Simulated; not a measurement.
Pa:

```
Pa
1.0
    -1.96250    1.96250    1.61900
     1.96250   -1.96250    1.61900
     1.96250    1.96250   -1.61900
Pa
1
Direct
  0.00000 0.00000 0.00000
```

| Property | Result |
| --- | --- |
| Program | unnamed code |
| Task | phonons |
| Functional | PBEsol |
| Potentials or basis | built-in PAW |
| Cutoff | 420 eV (not typed: the program's choice for these potentials) |
| k mesh | 10 × 10 × 10 |
| Occupations | fermi-dirac, width 0.05 eV |
| Spin | no spin polarisation |
| q mesh | 2 × 2 × 2 |
| Path | [["G", "X", "M", "G", "Z", "P", "N", "Z1", "M"], ["X", "P"]] |
| Points for each segment of the path | 8 |

Problem. Is this structure dynamically stable at this level, and how far does the spectrum reach?

Solution. Yes, as far as this q mesh shows: no mode on the path is imaginary. The highest frequency is 124 cm⁻¹.

A q mesh this small can miss soft modes between its points.

Caveat: the q mesh is small, so phonon branches between its points and thermal values are rough.

Time and hardware: the PBEsol phonon run behind this needed 32 s of wall time on 2 threads of Arm Neoverse V1, with a peak memory of 0.63 GiB. The host was shared, and the program was a development build.
